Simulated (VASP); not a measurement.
A run of VASP 6.6.1 is set up as follows.

Contents of INCAR:

```
SYSTEM = SiO2
PREC = Accurate ; ENCUT = 600
EDIFF = 1E-7 ; ISMEAR = 0
SIGMA = 0.03 ; LREAL = .FALSE.
LASPH = .TRUE. ; NELM = 80
ALGO = Normal ; ISIF = 3
LWAVE = .FALSE. ; LCHARG = .FALSE.
METAGGA = R2SCAN ; LMIXTAU = .TRUE.
IBRION = 2 ; NSW = 90
EDIFFG = -0.005 ; PSTRESS = 61.4
KPAR = 4
```

The input KPOINTS:

```
regular mesh
0
G
  6 6 5
  0 0 0
```

POSCAR

```
SiO2                                    
1.0
    4.7038136478      0.0000000000      0.0000000000
   -2.3519068239      4.0736221136     -0.0000000000
   -0.0000000000      0.0000000000      5.2673836277
  Si              O             
     3     6
Direct
     0.5482043948031702    0.0000000000000000    0.3333333332999970
     0.0000000000000108    0.5482043948031919    0.6666666667000030
     0.4517956051968189    0.4517956051968081    0.0000000000000000
     0.1069395201729805    0.4022716895657279    0.9017383505679780
     0.5977283104342380    0.7046678306072168    0.2350716838679751
     0.2953321693927819    0.8930604798270549    0.5684050172679810
     0.4022716895657270    0.1069395201729451    0.0982616494320220
     0.7046678306072527    0.5977283104342724    0.7649283161320249
     0.8930604798270204    0.2953321693927828    0.4315949827320191
```

Potentials or basis: VASP PAW PBE potentials, release 64 (Si, O).

Launch:

```bash
$ cat potpaw_PBE.64/Si/POTCAR potpaw_PBE.64/O/POTCAR > POTCAR
$ mpirun -np 4 vasp_std > vasp.out
```

Q: What does it give for the relaxed volume?

A: 11.22 Å³/atom.

Q: Predict the space group after relaxing (to 0.05 Å).

A: P3_121 (No. 152).

Forces on the atoms (eV/Å):
```
Si   0.005  0.000  0.000
Si  -0.002  0.004  0.000
Si  -0.002 -0.004  0.000
O    0.001  0.002  0.003
O   -0.003  0.000  0.003
O    0.001 -0.002  0.003
O    0.001  0.002 -0.003
O    0.001 -0.002 -0.003
O   -0.003  0.000 -0.003
```

Caveat: the cell is relaxed towards a set pressure, so the enthalpy falls and the energy may rise; the PAW data sets were made with another functional, which shifts forces and pressure a little.

Timing: the r2SCAN cell relaxation behind this (9 atoms in its input) took 3 min (wall time) on 4 MPI ranks of Intel Xeon 6975P-C (Granite Rapids). The host was shared with other jobs.
